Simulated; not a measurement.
A plane-wave DFT run (scalar-relativistic PAW potentials unless the input names others): input and command.

```yaml
crystal:
  lattice:
    - [2.42166269, 0.0, 0.0]
    - [0.0, 2.42166269, 0.0]
    - [0.0, 0.0, 2.42166269]
  atoms:
    - { symbol: Ca, position: [0.0, 0.0, 0.0] }
basis:
  ecutwfc: 420
kpoints:
  mp_grid: { grid: [12, 12, 12] }
hamiltonian:
  xc: pbesol
scf:
  occupations: { method: gaussian, width: 0.1 }
  max_iter: 80
output:
  forces: true
  eigenvalues: true
  stress: true
```

```bash
dft run input.yaml --threads 1 --pin off --max-ram 1331MiB --backend cpu --events-out ev --progress --plain --runs-dir out
```

Abridged log:
```
Basis set: ecut = 420 eV, 257 PW (Γ), exchange–correlation on 36×36×36 points (8 copies of the dense FFT grid, shifted against one another)
Bands: 9, of which v1, the nominal top of the filled ones, is band 5 counted from 1 (4 counted from 0)
Symmetry: 48 space group operations
k-points: 84 of 1728
SCF iter   1: F=—  HF=-1790.645723 eV  |F-HF|=—  |Δ(HF+E_count)|=         —  Δρ=2.53e-2  dr2=5.00e-2  ethr=1.77e-3  ⟨swp⟩=5.8  Hψ=6092  notcnv=0
SCF iter   2: F=—  HF=-1790.642147 eV  |F-HF|=—  |Δ(HF+E_count)|=   3.58e-3  Δρ=1.08e-2  dr2=7.79e-3  ethr=5.00e-4  ⟨swp⟩=2.9  Hψ=2042  notcnv=0  defer=4
SCF iter   3: F=—  HF=-1790.644322 eV  |F-HF|=—  |Δ(HF+E_count)|=   2.18e-3  Δρ=2.56e-3  dr2=3.88e-4  ethr=7.79e-5  ⟨swp⟩=1.0  Hψ=759  notcnv=0  defer=4
SCF iter   4: F=—  HF=-1790.644499 eV  |F-HF|=—  |Δ(HF+E_count)|=   1.77e-4  Δρ=2.59e-4  dr2=2.83e-6  ethr=3.88e-6  ⟨swp⟩=2.0  Hψ=1186  notcnv=0  defer=4
SCF iter   5: F=—  HF=-1790.644392 eV  |F-HF|=—  |Δ(HF+E_count)|=   1.08e-4  Δρ=1.79e-5  dr2=1.81e-8  ethr=1.00e-9  ⟨swp⟩=4.0  Hψ=4103  notcnv=0
SCF iter   6: F=-1790.644392 eV  HF=-1790.644392 eV  |F-HF|=6.55e-11  |Δ(HF+E_count)|=   2.11e-8  Δρ=1.78e-6  dr2=1.14e-10  ethr=1.81e-10  ⟨swp⟩=1.5  Hψ=2482  notcnv=0
SCF 1 converged in 6 iterations: F = -1790.644392 eV  dr2 = 1.14e-10
SCF converged after 6 iterations
Free energy (F): -1790.644392 eV
Harris-Foulkes:  -1790.644392 eV  (|F-HF|=6.55e-11)
Internal energy: -1790.639309 eV  (E = F + TS)
E sigma→0 (E₀):  -1790.641851 eV
Entropy (-TS):   -0.005082 eV (-5.082 meV/atom)
Fermi energy:    17.039769 eV
--- Forces (eV/Å), atoms counted from 1 ---
  atom   1  Ca     0.00000000     0.00000000     0.00000000
--- Stress (GPa, compression-positive) ---
       70.326951       0.000000       0.000000
        0.000000      70.326951       0.000000
        0.000000       0.000000      70.326951
  P = ⅓ Tr σ = 70.3270 GPa (703.270 kbar)
```

Problem. The run was meant for a cell not far from equilibrium. What is wrong with this input?

Solution. The fault is a lattice far too small (lattice vectors times 0.700). Setting it back cures it. The run converged all the same, with an energy at zero smearing 2.7 eV/atom above the reference's, pressure 70.33 GPa, largest force 0.000 eV/Å, no gap on the mesh, so convergence alone doesn't show that an input is right. A reference run of the cell with lattice vectors 3.4595 0.0000 0.0000; 0.0000 3.4595 0.0000; 0.0000 0.0000 3.4595 Å and the atoms in their places converged with pressure -0.11 GPa, largest force 0.000 eV/Å, no gap on the mesh.

Of two timed runs behind this, the shorter took 3 s of wall time and the longer 5.5 s, on one thread (processor not recorded). Of these: PBEsol single point, 5.5 s. The program was a development build.
